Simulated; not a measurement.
The cell of Al₂Ru is invented: random cell by space group and Wyckoff sites (Cmmm, No. 65). Its size is a rough estimate.

```cif
data_structure
_symmetry_space_group_name_H-M 'P 1'
_symmetry_Int_Tables_number 1
_cell_length_a 3.5578
_cell_length_b 3.5578
_cell_length_c 4.0987
_cell_angle_alpha 90.000
_cell_angle_beta 90.000
_cell_angle_gamma 116.725
_cell_volume 46.34
loop_
_atom_site_label
_atom_site_type_symbol
_atom_site_fract_x
_atom_site_fract_y
_atom_site_fract_z
_atom_site_occupancy
Al1 Al 0.00000 0.50000 0.50000 1
Al2 Al 0.50000 0.00000 0.50000 1
Ru1 Ru 0.00000 0.00000 0.00000 1
```

The calculation used DFT PBE, scalar-relativistic, plane waves, PAW. Cutoff 420 eV, Gaussian smearing, Γ-centred meshes. Cell and atoms relax first on a coarse mesh and then on a finer one. In between, the cell is made exact in the group found at 0.06 Å. In metals the finer mesh still leaves noise of several meV/atom or more. The steps can't lower the symmetry of their start. No spin polarisation in the relaxation; trial moments died out in a coarse test.

A guess keeps its type if space group and coordination stay and the shape of the cell changes little (axis ratios within about 15 %, angles within 6°); the volume may change.

Task: Does this structure survive the relaxation?

Result: It doesn't keep its type. The symmetry goes from Cmmm (No. 65) to P4/mmm (No. 123). The volume per atom grows by 9.8 %, from 15.4 to 17.0 Å³. The shortest distance goes from 1.87 Å (Al–Al) to 2.55 Å (Al–Ru). Counting neighbours within 15 % of an atom's shortest distance, the start has Al 2, Ru 8 and the end Al 6, Ru 10. In detail, at the end Al is surrounded by 4 Ru at 2.55 Å and 6 Al at 2.86–2.98 Å; around Ru lie 8 Al at 2.55 Å and 2 Ru at 2.86 Å.

```xyz
3
Lattice="4.2175 0.0000 0.0000 0.0000 4.2175 0.0000 0.0000 0.0000 2.8613" Properties=species:S:1:pos:R:3 pbc="T T T"
Al    0.0000    2.1088    1.4307
Al    2.1088    0.0000    1.4307
Ru    0.0000    0.0000    0.0000
```

Formation energies are uncorrected and refer to the elements' standard structures at the same level.

Task: At what energy does it end?

Result: −0.49 eV/atom.

The last run used a 12×12×16 mesh (in the run's order of axes) for its 3-atom cell and Gaussian smearing of 0.10 eV. A structure relaxed within its symmetry needn't be a true minimum. Another cell of Al2Ru relaxed alike, in Fddd (a Materials Project cell), lies 200 meV/atom lower, so this cell isn't the stable form at this level.

Wall-clock times, where recorded: PBE single point (2 runs, 3 atoms), 1.6 to 4.2 s each; PBE cell relaxation (4 runs, 3 to 6 atoms), 5.5 to 87 s each. They ran on one thread of Intel Xeon Platinum 8259CL (Skylake/Cascade Lake). Launch command: `dft run input.yaml --threads 1 --pin off --max-ram 2560MiB --backend cpu --events-out ev --progress --plain --runs-dir out`. This isn't a like-for-like benchmark. The hosts were shared with other jobs. The program was a development build.
